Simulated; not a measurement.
# Li2CuO2: the cost of one run

Method: DFT PBE+U (U = 7 eV, J = 0.7 eV on Cu d), plane waves, PAW.

### 1 The structure to begin with

It takes space group Immm (No. 71, orthorhombic). The conventional cell has a = 2.860 Å, b = 3.654 Å, c = 9.377 Å, α = 90.00°, β = 90.00°, γ = 90.00°. Li (site symmetry mm2) has 4 O at 1.94 to 1.97 Å as nearest neighbours. Around Cu (site symmetry mmm) lie 4 O at 1.96 Å. Around O (site symmetry mm2) lie 4 Li at 1.94 to 1.97 Å and 2 Cu at 1.96 Å.

As a file:

```xyz
5
Lattice="-1.4301 1.8272 4.6887 1.4301 -1.8272 4.6887 1.4301 1.8272 -4.6887" Properties=species:S:1:pos:R:3 pbc="T T T"
Li    0.0000    1.8272    2.6904
Li    1.4301    0.0000    1.9983
Cu    0.0000    1.8272    0.0000
O     0.0000    0.0000    3.3543
O     0.0000    0.0000    6.0231
```

An earlier series on this cell reached its lowest free state from «ferromagnetic start, free, natural orbitals of the symmetric run filled by rank», perhaps among other starts.

### 2 Ferromagnetic start, free, default search

input.yaml reads:

```yaml
crystal:
  lattice:
    - [-1.43011015, 1.82724019, 4.6887005]
    - [1.43011015, -1.82724019, 4.6887005]
    - [1.43011015, 1.82724019, -4.6887005]
  atoms:
    - { symbol: Li, position: [0.7869, 0.2869, 0.5] }
    - { symbol: Li, position: [0.2131, 0.7131, 0.5] }
    - { symbol: Cu, position: [0.5, 0.0, 0.5], spin: 1.0 }
    - { symbol: O, position: [0.3577, 0.3577, 0.0] }
    - { symbol: O, position: [0.6423, 0.6423, 0.0] }
basis:
  ecutwfc: 420
  ecutrho_ratio: 4
kpoints:
  mp_grid: { grid: [8, 8, 8] }
hamiltonian:
  xc: pbe
  hubbard: { sites: [{ site: 2, l: d, u: 7.0, j: 0.7 }] }
scf:
  occupations: { method: gaussian, width: 0.05 }
output:
  forces: true
  stress: true
  eigenvalues: true
  populations: true
  hubbard: { sites: [{ site: 2, l: d }] }
magnetization:
  spin_polarized: true
```

Run with:

```
> dft run input.yaml --threads 4 --pin off --max-ram 6144MiB --backend cpu --events-out ev --progress --plain --runs-dir out
```

Q: Estimate wall time and peak memory on 4 threads of Arm Neoverse V1, shared host.

About 8.5 s, with a peak of 0.55 GiB.
